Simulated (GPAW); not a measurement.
Ti:

```
Ti
1.0
     2.95000    0.00000    0.00000
    -1.47500    2.55477    0.00000
     0.00000    0.00000    4.68000
Ti
2
Direct
  0.66667 0.33333 0.75000
  0.33333 0.66667 0.25000
```

```yaml
Program: GPAW 26.7.0
Task: relaxation of cell and atoms
Functional: PBEsol
Dispersion: D3(BJ)+ATM
Potentials_or_basis: PAW data sets generated in the run's folder for this functional
Cutoff: 600 eV
Basis: pw
k_mesh: 9 × 9 × 5
Occupations: fermi-dirac, width 0.05 eV
Spin: no spin polarisation
```

At the start: pressure -10.8 GPa; volume 17.64 Å³/atom.

Q: How do energy, volume and symmetry change on relaxing?

A: Over 4 steps the energy falls by 50.9 meV/atom and the volume is 16.00 Å³/atom (-9.3 %); space group P6_3/mmc (No. 194, to 0.05 Å).

Step by step:
```csv
step,energy change (eV),largest force (eV/Å),pressure (GPa),volume (Å³)
1,0.0000,0.0000,-10.80,35.27
2,-0.0487,0.0001,-8.37,34.38
3,-0.0997,0.0000,0.84,31.78
4,-0.1017,0.0000,-0.05,32.00
```

Final structure:
```cif
data_structure
_symmetry_space_group_name_H-M 'P 1'
_symmetry_Int_Tables_number 1
_cell_length_a 2.8578
_cell_length_b 2.8578
_cell_length_c 4.5237
_cell_angle_alpha 90.000
_cell_angle_beta 90.000
_cell_angle_gamma 120.000
_cell_volume 32.00
loop_
_atom_site_label
_atom_site_type_symbol
_atom_site_fract_x
_atom_site_fract_y
_atom_site_fract_z
_atom_site_occupancy
Ti1 Ti 0.66667 0.33333 0.75000 1
Ti2 Ti 0.33333 0.66667 0.25000 1
```

Caveat: the real-space grid changes only in steps as the cell moves; pairwise dispersion overbinds metals, which lowers pressure and volume.

Cost: the GPAW run behind this (2 atoms in its input) took 88 s (wall time) on one thread of Arm Neoverse V2. The host was shared with other jobs.
